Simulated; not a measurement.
SnS: relaxation of cell and atoms with PBEsol

Crystal: SnS.

```
Sn S
1.0
     0.00000    2.90000    2.90000
     2.90000    0.00000    2.90000
     2.90000    2.90000    0.00000
Sn S
1 1
Cartesian
  2.9000 2.9000 2.9000
  0.0000 0.0000 0.0000
```

Measurements of this composition are mostly on another form, of space group No. 62.

```json
{
  "Program": "unnamed code",
  "Task": "relaxation of cell and atoms",
  "Functional": "PBEsol",
  "Potentials or basis": "all-electron LAPW, scalar-relativistic",
  "Basis error allowed": "0.001 eV/atom",
  "k mesh": "8 × 8 × 8",
  "Occupations": "fermi-dirac, width 0.05 eV",
  "Spin": "no spin polarisation",
  "Target pressure": "10 GPa"
}
```

```yaml
Relaxed_volume: 20.83 Å³/atom
Relaxed_cell: a = 3.891 Å, b = 3.891 Å, c = 3.891 Å, α = 60.00°, β = 60.00°, γ = 60.00°
Space_group_after_relaxing_to_0.05_Å: Fm-3m (No. 225)
Energy_change_on_relaxing_the_enthalpy_is_what_falls: +74.2 meV/atom
Ionic_steps: 5
Pressure_after_relaxing: 10.0 GPa
```

Step by step:
```
step  energy change (eV)  largest force (eV/Å)  volume (Å³)
   1              0.0000                0.0000        48.78
   2              0.1290                0.0000        41.99
   3              0.1533                0.0000        41.59
   4              0.1485                0.0000        41.66
   5              0.1485                0.0000        41.66
```

Final structure:
```
CELL_PARAMETERS angstrom
0.00000 2.75149 2.75149
2.75149 0.00000 2.75149
2.75149 2.75149 0.00000
ATOMIC_POSITIONS crystal
Sn 0.50000 0.50000 0.50000
S 0.00000 0.00000 0.00000
```

Wall time 28 s on 1 thread of Arm Neoverse N1, with other jobs on the host, peak memory 0.28 GiB.
